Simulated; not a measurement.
**O-17 NMR of the central transition in Li2CO3**

Cell: a structure deposited in the COD.

Space group C2/c (No. 15); a = 8.3588, b = 4.9738, c = 6.1938 Å, β = 114.79°.

| site | Wyckoff | site symmetry | x | y | z |
| --- | --- | --- | --- | --- | --- |
| Li | 8f | 1 | 0.6968 | 0.9454 | 0.8334 |
| C | 4e | 2 | 0.5000 | 0.5665 | 0.2500 |
| O7 | 4e | 2 | 0.5000 | 0.8213 | 0.2500 |
| O9 | 8f | 1 | 0.1463 | 0.9369 | 0.3133 |

One atom of each set is listed; the run and its k-mesh use a cell of 12 atoms with edges of 4.86, 4.86, 6.19 Å.

Computed with an electronic-structure code: DFT, PBE, plane waves and PAW, scalar-relativistic, 420 eV cutoff, Γ-centred 6×6×4 k-points, Fermi–Dirac smearing 0.02 eV.

O-17 has I = 5/2 and Q = -25.58 mb (Pyykkö 2018); at 18.8 T its Larmor frequency is ν₀ = 108.6 MHz. Only the quadrupole interaction is simulated: positions count from each site's isotropic chemical shift, and J coupling is left out, as are shift anisotropy and dipolar coupling, which fast spinning averages.

Problem. What does the O-17 spectrum (fast magic-angle spinning) show for each site?

Solution. 

```
site                                                   first shell  C_Q (MHz)     η  P_Q (MHz)  δ_QIS (ppm)  breadth (kHz)
  O7            1 C at 1.27 Å, 2 Li at 1.90 Å; also 2 Li at 3.09 Å       7.31  0.94       8.31        -35.1           8.45
  O9  1 C at 1.29 Å, 3 Li at 1.94–2.03 Å; also 2 Li at 3.10–3.24 Å      -7.54  0.91       8.52        -37.0           8.94
```

δ_QIS = −(ν_Q²/30ν₀²)[I(I+1) − 3/4](1 + η²/3) × 10⁶ ppm with ν_Q = 3|C_Q|/[2I(2I−1)]; it falls as 1/B₀² in ppm, and the breadth as 1/B₀ in kHz.

At this cell the principal stresses reach 6 GPa in size with PBE, which can matter for small gradients. The largest force is 1.0 eV/Å, so the atoms aren't at the calculated equilibrium and relaxing them would move these values.

Hardware: 1 thread of Arm Neoverse V2 (aarch64; 32 cores open to the job, memory cap 2.5 GiB, no GPU), a shared host with a load of 0.8 a core. Wall time 21 s, CPU time 21 s, peak memory 0.53 GiB.
